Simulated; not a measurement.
**NiO2 under changes of volume**

One of the cells (15.832 Å³/atom); the others are scaled copies at fixed shape and fractional positions:

```xyz
3
Lattice="1.4021 0.8095 6.9743 -1.4021 0.8095 6.9743 0.0000 -1.6190 6.9743" Properties=species:S:1:pos:R:3 pbc="T T T"
Ni    0.0000    0.0000    0.0000
O     0.0000    0.0000    7.9254
O     0.0000    0.0000   12.9975
```

The cell comes from a database or a generator and needn't be the stable form of this composition.

* Program: an electronic-structure code
* Functional: PBE
* Potentials or basis: built-in PAW
* Cutoff: 420 eV (not typed: the program's choice for these potentials)
* k mesh: 11 × 11 × 11
* Occupations: fermi-dirac, width 0.05 eV
* Spin: collinear spin, ferromagnetic start
* Starting moments: [1.0, 0.0, 0.0] μB

```csv
volume (Å³/atom),energy over the lowest point (meV/atom),pressure (GPa),gap on the mesh (eV),largest force (eV/Å)
14.882,30.00,9.8,1.42,0.884
15.199,14.05,6.5,1.39,0.553
15.516,4.27,3.5,1.35,0.250
15.832,0.00,0.9,1.32,0.029
16.149,?,?,?,?
16.466,5.79,-3.6,1.25,0.522
16.782,14.88,-5.5,1.22,0.739
```

What does the run at 16.149 Å³/atom give?

Energy over the lowest point 0.69 meV/atom; pressure -1.5 GPa; gap on the mesh 1.28 eV; largest force 0.285 eV/Å.

Worked out: A Birch-Murnaghan fit of order 3 (a polynomial in V^(-2/3)) to the other rows has its minimum at 15.94 Å³/atom with B0 = V·E''(V) = 121 GPa and B' = 4.4 at fixed shape and positions, which overstates the stiffness. It gives 0.67 meV/atom at 16.149 Å³/atom, against the run's 0.69, and -dE/dV = -1.5 GPa, against -1.5. A straight line through the other rows of the gap, of slope -1.69 eV per unit of ln V, gives 1.28 eV, against the run's 1.28.

Energies are extrapolated to zero smearing.

Caveats: odd divisions of the mesh miss points on the zone boundary, where band edges often lie, so the gap on the mesh can be too wide; the starting moments weren't kept.

A mesh can miss the band edges.

Run times: 7 timed runs behind this (PBE single point; inputs of 3 atoms) needed 14 to 24 s of wall time each (median 17 s), on one thread of Intel Xeon at 2.3 GHz. Launch command: `dft run input.yaml --threads 1 --pin off --max-ram 3584MiB --backend cpu --events-out ev --progress --plain --runs-dir out`. The hosts were shared, and the program was a development build.
